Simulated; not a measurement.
## Step by step: YS, relaxation of cell and atoms

Computed with an electronic-structure code, DFT, PBE, PAW with the program's default frozen-core files, scalar-relativistic.

Command: `dft run input.yaml --threads 1 --pin off --max-ram 2048MiB --backend cpu --events-out ev --progress --plain --runs-dir out` The run took about 5.6 s on 1 thread of a shared machine.

```yaml
crystal:
  lattice:
    - [0.0, 2.7159344687, 2.7159344687]
    - [2.7159344687, 0.0, 2.7159344687]
    - [2.7159344687, 2.7159344687, 0.0]
  atoms:
    - { symbol: "Y", position: [0.5, 0.5, 0.5] }
    - { symbol: S, position: [0.0, 0.0, 0.0] }
kpoints:
  mp_grid: { grid: [8, 8, 8] }
scf:
  occupations: { method: fermi_dirac, width: 0.02 }
hamiltonian:
  xc: pbe
  pseudopotentials: { kind: paw }
output:
  forces: true
  stress: true
  efg: { contact_densities: true }
  write_density: true
  write_potential: true
  elf: true
  volumetric_format: npy
relax:
  f_tol: 0.005
  max_steps: 80
  cell: {}
```

Spin polarisation is left out, and whether a magnetic state lies lower isn't shown here.

The geometry is COD entry 1539528, unchecked; take it as a test cell. The listed cell was then made from it by scaling, straining or moving an atom.

The cutoff is 420 eV; energies and pressures of the walk include the program's estimate of the Pulay term.

Each frame lists the cell vectors (Å), then Cartesian positions (Å); symmetry keeps all forces zero. Free energies count from the first step, -4754.7445 eV.

The walk took 5 evaluations in all; steps that aren't listed are left out.

Step 1: E = 0.0 meV, P = 5.75 GPa

```
cell 0.0000 2.7159 2.7159 2.7159 0.0000 2.7159 2.7159 2.7159 0.0000
Y     2.7159    2.7159    2.7159
S     0.0000    0.0000    0.0000
```

Step 2:

```
cell 0.0000 2.8103 2.8103 2.8103 0.0000 2.8103 2.8103 2.8103 0.0000
Y     2.8103    2.8103    2.8103
S     0.0000    0.0000    0.0000
```

Step 3: E = -38.0 meV, P = -0.41 GPa

```
cell 0.0000 2.7697 2.7697 2.7697 0.0000 2.7697 2.7697 2.7697 0.0000
Y     2.7697    2.7697    2.7697
S     0.0000    0.0000    0.0000
```

Task: Give the energy, pressure of step 2.

Result: E = -10.6 meV, P = -4.06 GPa
```
Y     2.8103    2.8103    2.8103
S     0.0000    0.0000    0.0000
```

Task: How does the relaxation end?

Result: It converges, with a = 5.531 Å, b = 5.531 Å, c = 5.531 Å, α = 90.00°, β = 90.00°, γ = 90.00° (conventional cell, space group Fm-3m). The last solve (on a basis chosen afresh for the final cell, so its energy is not quite comparable) gives E = -38.3 meV, P = 0.03 GPa:
```
cell 0.0000 2.7653 2.7653 2.7653 0.0000 2.7653 2.7653 2.7653 0.0000
Y     2.7653    2.7653    2.7653
S     0.0000    0.0000    0.0000
```
